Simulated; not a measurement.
Contact densities of TiGa against volume

```
Ti Ga
1.0
     2.79596    0.00000    0.00000
     0.00000    2.79596    0.00000
     0.00000    0.00000    3.95289
Ti Ga
1 1
Direct
  0.50000 0.50000 0.50000
  0.00000 0.00000 0.00000
```

Atom numbers follow the list: Ti1, Ga2.

The cell is the one relaxed in the Materials Project (mp-2767), not relaxed further here; entries there can be hypothetical.

Spin polarisation is left out, and whether a magnetic state lies lower isn't shown here.

The calculation used an electronic-structure code, DFT, r2SCAN, all-electron PAW with datasets made for the crystal, scalar-relativistic.

The runs use a Γ-centred 15×15×10 k mesh, Fermi–Dirac smearing of 0.05 eV, cutoff 240 eV (chosen by the program for this cell), no spin polarisation.

The contact density is the mean electron density over the nuclear volume; its changes follow the s electrons' response to bonding and compression. Changes below are taken from the unscaled cell, where it is 56743.7 e/Å³ at Ti1, 187202 e/Å³ at Ga2.

The datasets are made afresh for each cell, so very small changes are uncertain.

Q: Does compression raise or lower the contact density at Ti1?

A: It raises it, by 0.99 e/Å³ over the whole range.

Q: Tabulate the changes with volume.

A: 
```
V/V(cell)  P (GPa)  Δρ(0) Ti1 (e/Å³)  Δρ(0) Ga2 (e/Å³)
   0.9405      8.8              0.51              0.58
   1.0000     -0.1              0.00              0.00
   1.0600     -6.6             -0.48              0.02
```

Timing: 3 timed runs behind this (inputs of 2 atoms) took 33 to 41 s of wall time each, on one thread (processor not recorded). The program was a development build.
